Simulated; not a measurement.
**EuTiO3: the effect of functional**

Crystal: EuTiO3.

```xyz
5
Lattice="3.9050 0.0000 0.0000 0.0000 3.9050 0.0000 0.0000 0.0000 3.9050" Properties=species:S:1:pos:R:3 pbc="T T T"
Eu    0.0000    0.0000    0.0000
Ti    1.9525    1.9525    1.9525
O     1.9525    0.0000    1.9525
O     0.0000    1.9525    1.9525
O     1.9525    1.9525    0.0000
```

Alike in all runs:

```yaml
Program: an electronic-structure code
Task: band structure
Potentials_or_basis: all-electron LAPW, scalar-relativistic
Basis_error_allowed: 0.002 eV/atom
k_mesh: 7 × 7 × 7
Occupations: fermi-dirac, width 0.05 eV
Spin: collinear spin, ferromagnetic start
Starting_moments: "[7.0, 1.0, 0.0, 0.0, 0.0] μB"
```

Q: One run gave: pressure -9.4 GPa; moment 6.85 μB. Which functional did it use?
A. LDA
B. r2SCAN
C. PBEsol

A: A.

```csv
functional,cutoff,pressure (GPa),moment (μB)
PBEsol,377 eV (chosen from the basis error),-3.9,6.86
LDA,376 eV (chosen from the basis error),-9.4,6.85
r2SCAN,376 eV (chosen from the basis error),-0.9,6.92
```

Caveats: an open f shell can end in a state above the lowest; a cell with one magnetic atom can't hold antiferromagnetic order, which such compounds often take.

Wall-clock times with 5 atoms in the input: LDA band structure, 97 s; PBEsol band structure, 1.7 min; r2SCAN band structure, 2.7 min. They ran on 4 threads of Intel Xeon at 2.5 GHz (Skylake/Cascade Lake). Each time covers all that its run computed. The hosts were shared, and the program was a development build.
